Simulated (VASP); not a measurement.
## BaSrO2: relaxation of cell and atoms with PBEsol

The system is BaSrO2.

```xyz
4
Lattice="1.9106 1.1031 6.2570 -1.9106 1.1031 6.2570 0.0000 -2.2061 6.2570" Properties=species:S:1:pos:R:3 pbc="T T T"
Ba    0.0000    0.0000    0.0000
Sr    0.0000    0.0000    9.3855
O     0.0000    0.0000   14.1815
O     0.0000    0.0000    4.5895
```

The cell comes from a database or a generator and needn't be the stable form of this composition.

```yaml
Program: VASP 6.6.1
Task: relaxation of cell and atoms
Functional: PBEsol
Potentials_or_basis: VASP PAW PBE potentials, release 64 (Ba_sv, Sr_sv, O)
Cutoff: 600 eV
k_mesh: 9 × 9 × 9
Occupations: gaussian, width 0.02 eV
Spin: no spin polarisation
Dipole_correction: no
Further_INCAR_settings: ALGO = Fast; EDIFF = 1e-06; IBRION = 2; EDIFFG = -0.005; NSW = 100; ISIF = 3
```

```json
{"Relaxed volume": "18.96 Å³/atom", "Relaxed cell": "a = 6.552 Å, b = 6.552 Å, c = 6.552 Å, α = 33.39°, β = 33.39°, γ = 33.39°", "Space group after relaxing (to 0.05 Å)": "R-3m (No. 166)", "Energy gained by relaxing": "8.5 meV/atom", "Ionic steps": "5", "Pressure after relaxing": "0.0 GPa", "Band gap on the k mesh": "2.48 eV, direct"}
```

Step by step:
```csv
step,energy change (eV),largest force (eV/Å),pressure (GPa),volume (Å³)
1,0.0000,0.0532,-3.22,79.12
2,-0.0287,0.0469,1.42,74.66
3,-0.0340,0.0160,0.00,75.87
4,-0.0341,0.0093,0.00,75.87
5,-0.0341,0.0011,0.00,75.86
```

Final structure:
```cif
data_structure
_symmetry_space_group_name_H-M 'P 1'
_symmetry_Int_Tables_number 1
_cell_length_a 6.5522
_cell_length_b 6.5522
_cell_length_c 6.5522
_cell_angle_alpha 33.389
_cell_angle_beta 33.389
_cell_angle_gamma 33.389
_cell_volume 75.86
loop_
_atom_site_label
_atom_site_type_symbol
_atom_site_fract_x
_atom_site_fract_y
_atom_site_fract_z
_atom_site_occupancy
Ba1 Ba 0.00000 0.00000 0.00000 1
Sr1 Sr 0.50000 0.50000 0.50000 1
O1 O 0.75549 0.75549 0.75549 1
O2 O 0.24451 0.24451 0.24451 1
```

Levels at points of the mesh, in eV from the valence-band top:
```tsv
k point	band 12	band 13	band 14	band 15	band 16	band 17	band 18	band 19	band 20
(0.00, 0.00, 0.00)	-1.21	-1.21	-0.07	-0.07	-0.03	3.69	4.87	5.40	5.40
```

Run time: 15 min on 1 thread of Intel(R) Xeon(R) 6975P-C (Granite Rapids), with other jobs on the host, peak memory 0.56 GiB.

Caveat: the PAW data sets were made with another functional, which shifts forces and pressure a little; spin-orbit coupling is left out, which moves the levels of the heavy elements; an odd mesh through Γ misses points on the zone boundary, where band edges often lie.
